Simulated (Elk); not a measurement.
# Rb in Elk: convergence with nxlo

Crystal: Rb.

```
Rb
1.0
    -2.95451    2.95451    2.73085
     2.95451   -2.95451    2.73085
     2.95451    2.95451   -2.73085
Rb
1
Direct
  0.00000 0.00000 0.00000
```

This isn't the form of Rb at room conditions, which is bcc.

```yaml
Program: Elk 11.2.3 (patched build)
Task: convergence study
Functional: PBE
Potentials_or_basis: APW+lo
rgkmax: 8
k_mesh: 7 × 7 × 7
Occupations: fermi-dirac, width 0.05 eV
Spin: no spin polarisation
```

These are the settings of the first run; the series varies nxlo, with any setting tied to it.

Hardware: 4 threads of Arm Neoverse V2, with other jobs on the host.

```tsv
nxlo	energy less the tightest run, at zero smearing (meV/atom)	SCF cycles	CPU time (s)	peak memory (GiB)
0	0.01	15	17	0.14
1	0.00	15	18	0.14
2	0.00	15	19	0.14
3	0.00	15	19	0.15
```

Against the tightest run, the energy stays within 1 meV/atom from 0 on. The tightest run that finished is the yardstick and may itself not be fully converged.
